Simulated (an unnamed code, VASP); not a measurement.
# Li2O in VASP and in the unnamed code

```
Li O
1.0
     0.00000    2.26240    2.26240
     2.26240    0.00000    2.26240
     2.26240    2.26240    0.00000
Li O
2 1
Direct
  0.75000 0.75000 0.75000
  0.25000 0.25000 0.25000
  0.00000 0.00000 0.00000
```

Alike in both runs: functional PBE; dispersion D3(BJ); k mesh 10 × 10 × 10; occupations gaussian, width 0.02 eV; no spin polarisation.

The unnamed code relaxed the structure, and its values are those at the end. VASP's run is a single point on that final structure, the one shown.

|  | VASP | unnamed code |
| --- | --- | --- |
| version | VASP 6.6.1 | unnamed code |
| potentials or method | VASP PAW PBE potentials, release 64 (Li_sv, O) | scalar-relativistic, plane waves, PAW |
| plane-wave cutoff (eV) | 520 | 420 |
| valence electrons in the cell | 12 | 12 |

|  | VASP | unnamed code | unnamed code less VASP |
| --- | --- | --- | --- |
| gap on the k mesh at the Fermi level (eV) | 5.09 | 5.11 | +0.021 |
| least direct gap on the mesh (eV) | 5.75 | 5.74 | -0.012 |

With one functional, cell and mesh, what is left measures potentials, basis and numerics.

 A k mesh can miss the band edges. PBE gaps usually lie below the measured ones, often by a third to a half.

Run times:

- unnamed code: 3.1 s of wall time on 1 thread of an Arm Neoverse V2, started by `dft run input.yaml --threads 1 --pin off --max-ram 2048MiB --backend cpu --events-out ev --progress --plain --runs-dir out`.

Each time is that of a single run on a shared host, so it is rough. The unnamed code's time covers its whole relaxation, of 4 steps. The unnamed code was a development build. These times show the scale of the cost.
